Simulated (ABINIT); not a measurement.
Crystal: ScS.

```
CELL_PARAMETERS angstrom
0.00000 2.58300 2.58300
2.58300 0.00000 2.58300
2.58300 2.58300 0.00000
ATOMIC_POSITIONS crystal
Sc 0.50000 0.50000 0.50000
S 0.00000 0.00000 0.00000
```

Base run:

- Program: ABINIT 10.8.3 (patched build)
- Functional: revPBE
- Potentials or basis: JTH PAW PBE v2.0
- Cutoff: 544 eV
- k mesh: 9 × 9 × 9
- Occupations: fermi-dirac, width 0.05 eV
- Spin: no spin polarisation

Its results: band gap on the k mesh none (metal or under the smearing width); pressure 5.1 GPa.

Question: After a change of settings the same cell gave: band gap on the k mesh none (metal or under the smearing width); pressure -1.1 GPa. Which change was it?
A. functional from revPBE to SOGGA
B. functional from revPBE to PBEsol; k mesh from 9 × 9 × 9 to 12 × 12 × 12
C. functional from revPBE to SCAN; cutoff from 544 eV to 653 eV; fine-grid cutoff from 1088.46 eV to 1251.72 eV

Answer: B.

Caveats: the PAW data sets were made with another functional, which shifts forces and pressure a little.

Runs at the PBE level aren't shown here.

Wall times with 2 atoms in the input: PBEsol single point, 52 s; revPBE band structure, 67 s; SOGGA band structure, 92 s; SCAN band structure, 5.3 min. They ran on one thread of Arm Neoverse V1. Launch command: `abinit run.abi > log 2>&1`. The times give a sense of scale, and aren't a controlled comparison. The hosts were shared with other jobs.
